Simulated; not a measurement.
Wanted: the native input for a run.

```yaml
Task: single point
Functional: PBE
Potentials_or_basis: all-electron LAPW, scalar-relativistic
Cutoff: 638 eV (chosen from the basis error)
Basis_error_allowed: 0.001 eV/atom
k_mesh: 6 × 6 × 5
Occupations: fermi-dirac, width 0.05 eV
Spin: no spin polarisation
```

Crystal: SiO2.

```xyz
9
Lattice="4.9166 0.0000 0.0000 -2.4583 4.2579 0.0000 0.0000 0.0000 5.4316" Properties=species:S:1:pos:R:3 pbc="T T T"
Si    2.2732    0.0035    3.5760
Si    1.3486    2.2648    0.0472
Si   -1.1602    1.9657    1.7911
O     3.2293    0.6210    2.4692
O     2.8115    2.4870    0.6761
O     1.3606    1.0984    4.2637
O     0.3253    1.7765    1.1695
O     0.7752    3.6944    4.7693
O    -1.0632    3.1614    3.0314
```

The cell comes from a database or a generator and needn't be the stable form of this composition.

The cell isn't the ideal one: atoms moved at random, drawn with an rms of 0.05 Å.

The input as run:

input.yaml

```yaml
crystal:
  lattice:
    - [4.9165578074, 0.0, 0.0]
    - [-2.4582789037, 4.2578639604, 0.0]
    - [0.0, 0.0, 5.4316252501]
  atoms:
    - { symbol: Si, position: [0.462754, 0.000812, 0.658375] }
    - { symbol: Si, position: [0.54026, 0.531919, 0.008696] }
    - { symbol: Si, position: [-0.005143, 0.461675, 0.329746] }
    - { symbol: O, position: [0.729735, 0.145843, 0.454592] }
    - { symbol: O, position: [0.863879, 0.58409, 0.12448] }
    - { symbol: O, position: [0.405717, 0.257962, 0.784978] }
    - { symbol: O, position: [0.274773, 0.417218, 0.215315] }
    - { symbol: O, position: [0.591497, 0.867664, 0.878069] }
    - { symbol: O, position: [0.155002, 0.742492, 0.558096] }
kpoints:
  mp_grid: { grid: [6, 6, 5] }
scf:
  occupations: { method: fermi_dirac, width: 0.05 }
hamiltonian:
  xc: pbe
  pseudopotentials: { kind: all_electron, lapw: { basis_error: 0.001 } }
output:
  forces: true
  stress: true
  eigenvalues: true
  populations: true
```

Potentials or basis: all-electron LAPW, scalar-relativistic.

Launch:

```sh
$ dft run input.yaml --threads 8 --pin off --max-ram 24576MiB --backend cpu --events-out ev --progress --plain --runs-dir out
```

Results of the run:

```json
{
 "Pressure": "7.3 GPa",
 "Largest force": "6.688 eV/Å",
 "Band gap on the k mesh": "5.62 eV, indirect (least direct gap 5.82 eV)",
 "Loewdin charges": "Si +1.81, +1.79, +1.82; O -0.80, -0.78, -0.79, -0.81 e"
}
```

Caveat: the atomic charges don't sum to the cell's charge; an odd mesh through Γ misses points on the zone boundary, where band edges often lie.

Run time: 2.5 min on 8 threads of AMD EPYC 7R43 64-Core Processor (Zen 3), on a shared host, peak memory 2.6 GiB.
